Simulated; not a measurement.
Working through a conversion between chain and input file of HfNi3, space group R-3m

With the program, Python API.

The script reads `hfni3.yaml`:
```yaml
crystal:
  lattice:
    - [2.609593, 1.506649, 6.361366]
    - [-2.609593, 1.506649, 6.361366]
    - [0.0, -3.013298, 6.361366]
  atoms:
    - { symbol: Hf, position: [0.781192, 0.781192, 0.781192], spin: -0.5 }
    - { symbol: Hf, position: [0.218808, 0.218808, 0.218808], spin: -2.0 }
    - { symbol: Hf, position: [0.0, 0.0, 0.0], spin: 0.5 }
    - { symbol: Ni, position: [0.71253, 0.244721, 0.71253], spin: 2.0 }
    - { symbol: Ni, position: [0.244721, 0.71253, 0.71253], spin: 4.0 }
    - { symbol: Ni, position: [0.71253, 0.71253, 0.244721], spin: -4.0 }
    - { symbol: Ni, position: [0.5, 0.5, 0.0], spin: 4.0 }
    - { symbol: Ni, position: [0.0, 0.5, 0.5], spin: -2.0 }
    - { symbol: Ni, position: [0.5, 0.0, 0.5], spin: 2.0 }
    - { symbol: Ni, position: [0.28747, 0.28747, 0.755279], spin: 0.5 }
    - { symbol: Ni, position: [0.755279, 0.28747, 0.28747], spin: -1.0 }
    - { symbol: Ni, position: [0.28747, 0.755279, 0.28747], spin: -0.5 }
magnetization:
  spin_polarized: true
kpoints:
  mp_grid: { kspacing: 0.3 }
hamiltonian:
  xc: revpbe
scf:
  occupations: { method: fermi_dirac, width: 0.1 }
basis:
  ecutwfc: 420
output:
  stress: true
  eigenvalues: true
md:
  timestep: 1.0
  n_steps: 500
  ensemble: nvt_langevin
  temperature: 300.0
```

Notebook, run cell by cell (the value of a cell's last expression is shown):

In [1]:
```python
import dft as az
```

In [2]:
```python
model = az.Calculation.from_yaml('hfni3.yaml')
print(model.to_python())
```
```text
(
    az.Lattice.of(((2.609593, 1.506649, 6.361366), (-2.609593, 1.506649, 6.361366), (0.0, -3.013298, 6.361366)))
    .atom("Hf", (0.781192, 0.781192, 0.781192), moment=-0.5)
    .atom("Hf", (0.218808, 0.218808, 0.218808), moment=-2.0)
    .atom("Hf", (0.0, 0.0, 0.0), moment=0.5)
    .atom("Ni", (0.71253, 0.244721, 0.71253), moment=2.0)
    .atom("Ni", (0.244721, 0.71253, 0.71253), moment=4.0)
    .atom("Ni", (0.71253, 0.71253, 0.244721), moment=-4.0)
    .atom("Ni", (0.5, 0.5, 0.0), moment=4.0)
    .atom("Ni", (0.0, 0.5, 0.5), moment=-2.0)
    .atom("Ni", (0.5, 0.0, 0.5), moment=2.0)
    .atom("Ni", (0.28747, 0.28747, 0.755279), moment=0.5)
    .atom("Ni", (0.755279, 0.28747, 0.28747), moment=-1.0)
    .atom("Ni", (0.28747, 0.755279, 0.28747), moment=-0.5)
    .calculation()
    .basis(cutoff=420.0)
    .kpoints(spacing=0.3)
    .functional("revpbe")
    .spin("collinear")
    .occupations(method="fermi_dirac", width=0.1)
    .md(timestep=1.0, steps=500, ensemble="nvt_langevin", temperature=300.0)
    .stress()
    .band_table(publish=True)
)
```

The input is only written out: it wasn't run, and its settings aren't tested. The structure comes from a database and needn't be a stable phase.

Run time: the run behind this (12 atoms in its input) needed 0.5 s on one thread of Arm Neoverse N1. The host was shared with other jobs. The program was a development build.
